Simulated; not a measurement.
# Sn: how the settings move a single-point run

Aim: see which settings change the result for Sn, by how much, and at what cost.

Method: reference: DFT, r2SCAN, PAW with the program's default frozen-core files, scalar-relativistic.

1 further run of the same task is left out (it didn't finish).

### Step 1. The starting structure

It takes space group Fd-3m (No. 227, cubic). Conventional cell: a = 6.678 Å, b = 6.678 Å, c = 6.678 Å, α = 90.00°, β = 90.00°, γ = 90.00°. Sn (site symmetry -43m) is surrounded by 4 Sn at 2.89 Å.

Coordinates:

```
Sn
1.0
     0.00000    3.33885    3.33885
     3.33885    0.00000    3.33885
     3.33885    3.33885    0.00000
Sn
2
Direct
  0.50000 0.50000 0.50000
  0.75000 0.75000 0.75000
```

### Step 2. Baseline

File input.yaml:

```yaml
crystal:
  lattice:
    - [0.0, 3.3388488159, 3.3388488159]
    - [3.3388488159, 0.0, 3.3388488159]
    - [3.3388488159, 3.3388488159, 0.0]
  atoms:
    - { symbol: Sn, position: [0.5, 0.5, 0.5] }
    - { symbol: Sn, position: [0.75, 0.75, 0.75] }
kpoints:
  mp_grid: { grid: [9, 9, 9] }
scf:
  occupations: { method: fermi_dirac, width: 0.08 }
hamiltonian:
  xc: r2scan
  pseudopotentials: { kind: paw }
output:
  forces: true
  stress: true
  eigenvalues: true
  efg: { contact_densities: true }
  write_density: true
  write_potential: true
  elf: true
  volumetric_format: npy
```

Started as:

```
> dft run input.yaml --threads 1 --pin off --max-ram 2048MiB --backend cpu --events-out ev --progress --plain --runs-dir out
```

### Step 3. Variant: starting moments, mp_grid.grid [6, 6, 6], occupations.method tetrahedron, spin_polarized true, width left out

File input.yaml:

```yaml
crystal:
  lattice:
    - [0.0, 3.3388488159, 3.3388488159]
    - [3.3388488159, 0.0, 3.3388488159]
    - [3.3388488159, 3.3388488159, 0.0]
  atoms:
    - { symbol: Sn, position: [0.5, 0.5, 0.5], spin: 3.0 }
    - { symbol: Sn, position: [0.75, 0.75, 0.75], spin: 1.0 }
kpoints:
  mp_grid: { grid: [6, 6, 6] }
scf:
  occupations: { method: tetrahedron }
hamiltonian:
  xc: r2scan
  pseudopotentials: { kind: paw }
output:
  forces: true
  stress: true
  eigenvalues: true
  efg: { contact_densities: true }
magnetization:
  spin_polarized: true
```

**Question.** What will these runs give? Wanted: for each run, ending; energy change; pressure; gap; force.

The runs gave:

| run | ending | energy change | pressure (GPa) | gap (eV) | force (eV/Å) | cycles | time |
| --- | --- | --- | --- | --- | --- | --- | --- |
| reference | converged | 0 | -1.9 | 0.00 | 0.00 | 7 | 10 s |
| 1: starting moments, mp_grid.grid [6, 6, 6], occupations.method tetrahedron, spin_polarized true, width left out | converged | +14.0 meV/atom (σ→0) | -1.9 | 0.00 | 0.00 | 17 | 34 s |

Times don't compare one to one where runs were asked for different outputs or read a saved state (see the inputs); cycles may leave out searches for a lower state.

Residual by cycle in the longest SCF loop of each run; runs are numbered as in the table. The quantity is the density residual dr2, in eV.

```
cycle  reference    run 1
    1    0.00778    0.309
    2    0.00236    0.215
    4     7.3e-5   0.0145
    5     8.5e-6  0.00322
    7     1.5e-8   1.5e-4
    8          -   1.0e-4
   10          -   5.9e-6
   11          -   2.2e-6
   13          -   1.1e-7
   14          -   2.5e-8
   16          -  7.4e-10
   17          -  1.8e-11
```

**Reading.** Changing the spin polarisation, k-point mesh and smearing moves the energy by +14.0 meV/atom (σ→0 values).

**Sources of the measured values.**

Gray tin (α-Sn): measured properties of the diamond-structure phase

In gray tin each atom is bound covalently to four tetrahedral neighbours in the diamond structure (Fd-3m), and reference works give a cubic lattice constant of 6.4892 Å at room temperature [4] and a density of 5.75 g/cm³ [7]. This open structure is the stable one only below the transition to metallic white tin at 286.2 K, so gray tin at room temperature is metastable.

The two phases lie close in energy. Forming gray tin from white tin at the transition has a compiled enthalpy of −2.25 kJ/mol [2]. That figure includes the thermal and zero-point energies of both phases, whose difference is not negligible beside so small a quantity, and it should not be equated with a static energy difference.

The lattice vibrations were measured on a bulk crystal at 90 K by inelastic neutron scattering, and the frequencies are quoted here from a compilation. The optical mode at Γ lies at 6.00 ± 0.06 THz [1]. At X the modes are TA 1.25 ± 0.06, LA/LO 4.67 ± 0.06 and TO 5.51 ± 0.08 THz; at L they are TA 1.00 ± 0.04, LA 4.15 ± 0.04, LO 4.89 ± 0.08 and TO 5.74 ± 0.12 THz [1]. The compiled molar heat capacity at constant pressure is 19.09 J/(mol K) at 100 K [1] and 25.656 J/(mol K) at the transition [2]. A compiled standard entropy of 44.8 J/(mol K) [8] is slightly above the usual value, near 44.

The bonding leaves no gap between filled and empty states: the compiled band gap at 300 K is 0.0 eV [6], as expected of a zero-gap semimetal. The light electron at Γ8 has a density-of-states mass of 0.0236 ± 0.0002 m₀ at 1.3 K [10]. Interband magnetoreflection gives hole masses of 0.195 m₀ at Γ8 and 0.058 m₀ at Γ7 [10]. Infrared reflectance at room temperature gives a high-frequency dielectric constant of 24 [9].

At higher energies, reflectance shows a valence-band splitting of 0.47 eV in the E1 peak [14]. The same compilation places the X4 to X1 transition at 3.5 eV at room temperature [14], but this is an old assignment of the E2 peak, and the number is safer as a peak position than as a level separation at X.

One value comes from a strained film. For 20 nm of α-Sn grown by molecular-beam epitaxy on InSb(100), under about 0.22 % in-plane compression, conversion electron Mössbauer spectroscopy at room temperature gives a ¹¹⁹Sn isomer shift of 2.13 ± 0.01 mm/s relative to SnO₂ [5]. The α-Sn peak dominates the spectra, with a small SnO₂ peak beside it [5].

Some values filed under gray tin belong to white tin and are no test of the diamond structure. Among them are the superconducting critical temperature of 3.722 ± 0.001 K [13], the resistivity of 11.4 × 10⁻⁶ Ω cm at 20 °C [11] and the sublimation enthalpy of 301.2 ± 1.7 kJ/mol at 298.15 K [3]. A linear expansion coefficient of 21.2 × 10⁻⁶ /K at room temperature [12] probably belongs there too, since gray tin expands far less.

Sources

[1] a printed reference work, on heat capacities and phonon frequencies of group IV semiconductors
[2] a printed reference work, on thermodynamic properties of polymorphic elements and minerals
[3] a printed reference work, on standard thermochemical values of elements and compounds
[4] a printed reference work, on crystal structure and properties of common semiconductors
[5] "Structural and electronic properties of the pure and stable elemental 3D topological Dirac semimetal $\alpha$-Sn" (2019, arXiv:1912.01470)
[6] a printed reference work, on band gaps and properties of common semiconductors
[7] a printed reference work, on properties of elemental and III-V semiconductors
[8] a printed reference work, on standard thermodynamic properties of inorganic and organic substances
[9] a printed reference work, on dielectric, optical and structural data of semiconductors
[10] a printed reference work, on effective masses and transport in group IV semiconductors
[11] a printed reference work, on electrical resistivities of metals, alloys and insulators
[12] a printed reference work, on dielectric and thermal expansion data for electronic materials
[13] a printed reference work, on critical temperatures and properties of superconducting elements
[14] a printed reference work, on interband reflectance and modulation spectroscopy of semiconductors

Of two timed runs behind this (inputs of 2 atoms), the shorter took 10 s of wall time and the longer 34 s, on one thread of Arm Neoverse V1. The hosts were shared, so the times are rough. The program was a development build.
